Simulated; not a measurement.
## Notes on AlCuTe$_{2}$

```
CELL_PARAMETERS angstrom
0.00000 6.01789 0.00000
6.01789 0.00000 0.00000
3.00894 3.00894 -5.94337
ATOMIC_POSITIONS crystal
Te 0.37500 0.37500 0.75000
Te 0.62500 0.12500 0.25000
Te 0.87500 0.87500 0.75000
Te 0.12500 0.62500 0.25000
Cu 0.00000 0.00000 0.00000
Cu 0.75000 0.25000 0.50000
Al 0.50000 0.50000 0.00000
Al 0.25000 0.75000 0.50000
```

Level: PBE, no spin polarisation; 420 eV; 5×5×5 Γ-centred mesh; fermi-dirac occupations (width 0.1 eV); the program, fixed geometry.

Formation energy: -0.32 eV an atom against the elements' usual phases (free molecules for gases, crystals otherwise, with no correction for O₂ or N₂), so it is bound against them; other compounds may still compete. Relaxing would lower it.
Charges: Bader charges in e: Al +1.90, Cu +0.16, Te -1.03. In the mean Al gives up most and Te takes most.
Stress: The pressure is 2.7 GPa (compression positive), so with the atoms held at these fractions the cell would first expand.
Electronic structure: The gap is 1.36 eV, direct at the points sampled. A semilocal functional usually gives too small a gap.

Origin: a database entry at a rescaled volume. Caveats: no spin-orbit coupling, which can shift this gap by tenths of an eV.

The run behind this (8 atoms in its input) needed 2 min of wall time on one thread of Intel Xeon 6975P-C (Granite Rapids). Command: `dft run input.yaml --threads 1 --pin off --max-ram 2560MiB --backend cpu --events-out ev --progress --plain --runs-dir out`. The host was shared with other jobs. The program was a development build.
